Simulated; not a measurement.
**Work and stress of cleavage in Tl$_{3}$VSe$_{4}$**

Method: DFT PBE+D3(BJ), scalar-relativistic, plane waves, PAW. Settings: plane waves to 420 eV, k-mesh 4×4×3 (Γ-centred), Gaussian smearing 0.05 eV. Spin–orbit coupling is left out, which matters for the heavy elements here. No spin polarisation. Energies are free energies at this smearing, counted from the undisturbed cell; pressure is positive in compression.

The undisturbed cell (relaxed at this level; it needn't be the usual structure):

```xyz
16
Lattice="-3.8573 3.8573 -3.8573 -3.8573 -3.8573 3.8573 0.0000 7.7146 7.7146" Properties=species:S:1:pos:R:3 pbc="T T T"
V     0.0000    7.0535    7.0535
V    -3.8573    3.1962    3.1962
Tl   -3.8573    3.1962   -0.6611
Tl   -3.8573    3.1962    7.0535
Tl   -3.8573   -0.6611    3.1962
Tl   -3.8573    7.0535    3.1962
Tl   -3.8573    7.0535    7.0535
Tl    0.0000    3.1962    3.1962
Se   -5.1794    1.8741    1.8741
Se   -1.3221    5.7314    5.7314
Se   -1.3221    0.6610    0.6610
Se   -5.1794    4.5183    4.5183
Se   -2.5352    9.5887    4.5183
Se   -2.5352    1.8741    4.5183
Se   -2.5352    4.5183    9.5887
Se   -2.5352    4.5183    1.8741
```

The cut lies on the cell's a–b face, a (0 1 1) plane (indices in the standard cell, whose axes needn't be the Cartesian ones shown) of area 42.08 Å², between layers 1.87 Å apart. Vector c is lengthened by d along the normal with the atoms' Cartesian places fixed: one unrelaxed cut a cell. The traction is positive where the two halves pull on each other.

| d (Å) | energy (J/m²) | traction (GPa) |
| --- | --- | --- |
| 0.00 | 0.00 | 0.01 |
| 0.50 | 0.32 | 9.61 |
| 1.00 | 0.80 | 9.01 |
| 2.00 | 1.47 | 4.30 |
| 3.00 | 1.73 | 1.46 |
| 6.00 | 1.87 | 0.12 |

Problem. What are the work of separation and the cleavage stress, and do they fit the universal binding curve?

Solution. The energy levels off near W ≈ 1.87 J/m² (the traction is down to 0.12 GPa), the energy of the two unrelaxed faces, 0.94 J/m² each on average. The largest sampled traction is 9.61 GPa at d = 0.50 Å, and a parabola through it and its two neighbours peaks at σ_max ≈ 10.60 GPa, d ≈ 0.72 Å. The curve E = W[1 − (1 + d/ℓ)exp(−d/ℓ)] peaks in traction at d = ℓ with σ_max = W/(eℓ); with 1 J/m² per Å = 10 GPa this W and σ_max give ℓ = 0.65 Å. A parabola through that curve at the same three d peaks at 0.72 Å, against 0.72 Å here, a fair fit. The cut parts unlike faces (Se/Tl/V and Se); in an ionic crystal that makes them polar, and the energy then depends on the thickness of the slab. The opened faces are metallic here, and spin polarisation, left out, could lower W. Real crystals break at far lower stress, because cracks concentrate it, and on the plane of lowest W, which needn't be this one.

The cut is rigid; relaxing the faces lowers these energies and usually the stresses.

The gap closes along the scan, which can put kinks into the curve.

Cost: 6 runs of about 18 core-minutes in all, on Arm Neoverse V2 (shared hosts).